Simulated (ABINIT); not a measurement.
# AlAs (F-43m) in ABINIT: a series of runs, part 2 of 2

ABINIT 10.8.3 (patched build).

### 4 Single point, LDA

The input, run.abi:

```
# Pseudopotentials
pp_dirpath "./"
pseudos "As.upf, Al.upf"

# Structure
acell 7.5641769609 7.5641769609 7.5641769609
rprim
     0.0000000000     0.7071067812     0.7071067812
     0.7071067812     0.0000000000     0.7071067812
     0.7071067812     0.7071067812     0.0000000000
ntypat 2
znucl 33 13
natom 2
typat 1 2
xred
     0.7500000000     0.7500000000     0.7500000000
     0.0000000000     0.0000000000     0.0000000000

# Plane-wave basis
ecut 34.0

# k points
kptopt 1
ngkpt 6 6 6
nshiftk 1
shiftk 0.0 0.0 0.0

# Exchange and correlation
ixc 7

# Bands and occupations
nband 13
occopt 3
tsmear 0.00183747

# SCF cycle
nstep 100
tolvrs 1.0e-10

# Output
iomode 3
prtwf 0
prtden 0
prteig 0
prtebands 0
```

Potentials or basis: PseudoDojo NC SR LDA v0.4.1 standard.

Command:

```bash
abinit run.abi > log 2>&1
```

run.abo:

```text
.Version 10.8.3 of ABINIT
 Symmetries : space group F-4 3 m (#216); Bravais cF (face-center cubic)
================================================================================
 Values of the parameters that define the memory need of the present run
     intxc =       0    ionmov =       0      iscf =       7    lmnmax =       6
     lnmax =       6     mgfft =      40  mpssoang =       3    mqgrid =    3001
     natom =       2  nloc_mem =       1    nspden =       1   nspinor =       1
    nsppol =       1      nsym =      24    n1xccc =    2501    ntypat =       2
    occopt =       3   xclevel =       1
       mpw =        2909          nfft =       64000          nkpt =          16
================================================================================
================================================================================

--------------------------------------------------------------------------------
------------- Echo of variables that govern the present computation ------------
--------------------------------------------------------------------------------
 -outvars: echo values of preprocessed input variables --------
            acell      7.5641769609E+00  7.5641769609E+00  7.5641769609E+00 Bohr
              amu      7.49215900E+01  2.69815390E+01
             ecut      3.40000000E+01 Hartree
              ixc           7
         kptrlatt        6    0    0      0    6    0      0    0    6
          kptrlen      4.53850618E+01
            natom           2
            nband          13
            ngfft          40      40      40
             nkpt          16
            nstep         100
             nsym          24
           ntypat           2
           occopt           3
           prtden           0
        prtebands           0
           prteig           0
            prtwf           0
            rprim      0.0000000000E+00  7.0710678120E-01  7.0710678120E-01
                       7.0710678120E-01  0.0000000000E+00  7.0710678120E-01
                       7.0710678120E-01  7.0710678120E-01  0.0000000000E+00
          spgroup         216
           tolvrs      1.00000000E-10
           tsmear      1.83747000E-03 Hartree
            typat      1  2
           xangst      4.2455999972E+00  4.2455999972E+00  4.2455999972E+00
                       0.0000000000E+00  0.0000000000E+00  0.0000000000E+00
            xcart      8.0230212349E+00  8.0230212349E+00  8.0230212349E+00
[... 119 lines left out ...]
    1      4.24559999720579     4.24559999720579     4.24559999720579
    2      0.00000000000000     0.00000000000000     0.00000000000000

 cartesian forces (hartree/bohr) at end:
    1     -0.00000000000000    -0.00000000000000    -0.00000000000000
    2     -0.00000000000000    -0.00000000000000    -0.00000000000000
 frms,max,avg= 0.0000000E+00 0.0000000E+00   0.000E+00  0.000E+00  0.000E+00 h/b

 cartesian forces (eV/Angstrom) at end:
    1     -0.00000000000000    -0.00000000000000    -0.00000000000000
    2     -0.00000000000000    -0.00000000000000    -0.00000000000000
 frms,max,avg= 0.0000000E+00 0.0000000E+00   0.000E+00  0.000E+00  0.000E+00 e/A
 length scales=  7.564176960900  7.564176960900  7.564176960900 bohr
              =  4.002790064230  4.002790064230  4.002790064230 angstroms
 Fermi (or HOMO) energy (hartree) =   0.16115   Average Vxc (hartree)=  -0.35131
 Eigenvalues (hartree) for nkpt=  16  k points:
 kpt#   1, nband= 13, wtk=  0.00463, kpt=  0.0000  0.0000  0.0000 (reduced coord)
  -1.13540   -1.13540   -1.13540   -1.13497   -1.13497   -0.30167    0.13630    0.13630
   0.13630    0.20372    0.29299    0.29299    0.29299
      occupation numbers for kpt#   1
   2.00000    2.00000    2.00000    2.00000    2.00000    2.00000    2.00000    2.00000
   2.00000    0.00000    0.00000    0.00000    0.00000
 prteigrs : prtvol=0 or 1, do not print more k-points.

--- !EnergyTerms
iteration_state     : {dtset: 1, }
comment             : Components of total free energy in Hartree
kinetic             :  7.68045995642273E+01
hartree             :  3.74650109307907E+01
xc                  : -2.44878598229592E+01
Ewald energy        : -5.35193630206921E+01
psp_core            :  1.68362112673143E+00
local_psp           : -9.59838251573879E+01
non_local_psp       : -5.03263359392059E+01
internal            : -1.08364152318496E+02
'-kT*entropy'       : -2.05662652013509E-09
total_energy        : -1.08364152320552E+02
total_energy_eV     : -2.94873880401287E+03
band_energy         : -1.16408664707474E+01
...

 Cartesian components of stress tensor (hartree/bohr^3)
  sigma(1 1)=  3.94379919E-04  sigma(3 2)=  0.00000000E+00
  sigma(2 2)=  3.94379919E-04  sigma(3 1)=  0.00000000E+00
  sigma(3 3)=  3.94379919E-04  sigma(2 1)=  0.00000000E+00

-Cartesian components of stress tensor (GPa)         [Pressure= -1.1603E+01 GPa]
- sigma(1 1)=  1.16030578E+01  sigma(3 2)=  0.00000000E+00
- sigma(2 2)=  1.16030578E+01  sigma(3 1)=  0.00000000E+00
- sigma(3 3)=  1.16030578E+01  sigma(2 1)=  0.00000000E+00

== END DATASET(S) ==============================================================
================================================================================

 -outvars: echo values of variables after computation  --------
            acell      7.5641769609E+00  7.5641769609E+00  7.5641769609E+00 Bohr
           etotal     -1.0836415232E+02
            fcart     -0.0000000000E+00 -0.0000000000E+00 -0.0000000000E+00
                      -0.0000000000E+00 -0.0000000000E+00 -0.0000000000E+00
            rprim      0.0000000000E+00  7.0710678120E-01  7.0710678120E-01
                       7.0710678120E-01  0.0000000000E+00  7.0710678120E-01
                       7.0710678120E-01  7.0710678120E-01  0.0000000000E+00
           strten      3.9437991856E-04  3.9437991856E-04  3.9437991856E-04
                       0.0000000000E+00  0.0000000000E+00  0.0000000000E+00
           xangst      4.2455999972E+00  4.2455999972E+00  4.2455999972E+00
                       0.0000000000E+00  0.0000000000E+00  0.0000000000E+00
             xred      7.5000000000E-01  7.5000000000E-01  7.5000000000E-01
                       0.0000000000E+00  0.0000000000E+00  0.0000000000E+00
 Calculation completed.
```

What came out:

- Free energy: -2948.7388 eV
- Band gap on the k mesh: 1.35 eV, indirect (least direct gap 1.83 eV)
- Valence electrons inside the program's atomic spheres: As 12.44; Al 0.90

Caveat: the cutoff is too short for stress, so the log's stress isn't used.

### 5 Single point, LDA

The input, run.abi:

```
pp_dirpath "./"
pseudos "As.upf, Al.upf"

acell 4.0027900669 4.0027900669 4.0027900669 Angstrom
rprim
     0.0000000000     0.7071067812     0.7071067812
     0.7071067812     0.0000000000     0.7071067812
     0.7071067812     0.7071067812     0.0000000000
ntypat 2
znucl 33 13
natom 2
typat 1 2
xred
     0.7500000000     0.7500000000     0.7500000000
     0.0000000000     0.0000000000     0.0000000000

ecut 34.0

kptopt 1
ngkpt 6 6 6
nshiftk 1
shiftk 0.0 0.0 0.0

ixc 7

nband 13
occopt 3
tsmear 0.05 eV

nstep 100
tolvrs 1.0e-10

iomode 3
prtwf 0
prtden 0
prteig 0
prtebands 0
enunit 2
```

Command:

```bash
abinit run.abi > log 2>&1
```

It converged, with:

```
Free energy                                           : -2948.7388 eV
Band gap on the k mesh                                : 1.35 eV, indirect (least direct gap 1.83 eV)
Valence electrons inside the program's atomic spheres : As 12.44; Al 0.90
```

Levels at points of the mesh, in eV from the valence-band top:
```tsv
k point	band 6	band 7	band 8	band 9	band 10	band 11	band 12	band 13
(0.00, 0.00, 0.00)	-11.92	0.00	0.00	0.00	1.83	4.26	4.26	4.26
(0.50, 0.00, 0.00)	-10.51	-5.59	-0.82	-0.82	2.01	4.66	4.66	7.60
(0.50, 0.50, 0.00)	-9.97	-5.44	-2.17	-2.17	1.35	2.21	10.20	10.20
```

Caveat: the cutoff is too short for stress, so the log's stress isn't used. A k mesh can miss the band edges.

### 6 Overview

```tsv
level	potentials or basis	cutoff (eV)	fine-grid cutoff	gap on the mesh (eV)	pressure (GPa)
PBE	SPMS NC PBE v1.0	816	-	1.44	2.5
PBEsol	JTH PAW PBE v2.0	408	816.342 eV	1.32	0.6
LDA	PseudoDojo NC SR LDA v0.4.1 standard	925	-	1.35	-
```

Alike in all rows: task single point; no spin polarisation; cell as given; k mesh 6 × 6 × 6; smearing fermi-dirac 0.05 eV.

Caveats: the PAW data sets were made with another functional, which shifts forces and pressure a little (some runs).

Total energies depend on the potentials used, so only differences within one code and one set of settings carry meaning.
